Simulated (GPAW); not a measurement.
The system is BeSe.

```
Se Be
1.0
     0.00000    2.53500    2.53500
     2.53500    0.00000    2.53500
     2.53500    2.53500    0.00000
Se Be
1 1
Cartesian
  3.8025 3.8025 3.8025
  0.0000 0.0000 0.0000
```

Base run:

| Property | Result |
| --- | --- |
| Program | GPAW 26.7.0 |
| Functional | LDA |
| Potentials or basis | the program's PAW data sets (release 1.2.1) made for this functional |
| Cutoff | 800 eV |
| Basis | pw |
| k mesh | 9 × 9 × 9 |
| Occupations | fermi-dirac, width 0.05 eV |
| Spin | spin-orbit coupling, no magnetisation |

Its results: band gap on the k mesh 2.31 eV, indirect (least direct gap 4.33 eV); pressure 1.1 GPa.

Task: The run is repeated on the same cell with these changes: spin from spin-orbit coupling, no magnetisation to no spin polarisation. What comes out?

Result: Band gap on the k mesh 2.47 eV, indirect (least direct gap 4.49 eV); pressure 1.1 GPa.

Spin-orbit coupling splits the band edges, which narrows the gap.

Caveats: the mesh misses the band edges, which the band path finds closer together; spin-orbit coupling was added after a scalar SCF, so levels and gaps hold it while energy, forces, pressure and moments don't (some runs); this program's spin-orbit splittings come out too wide for heavy elements (some runs).

Of two timed runs behind this (LDA band structure; inputs of 2 atoms), the shorter took 26 s of wall time and the longer 27 s, on one thread of Arm Neoverse V2. The hosts were shared, so the times are rough.
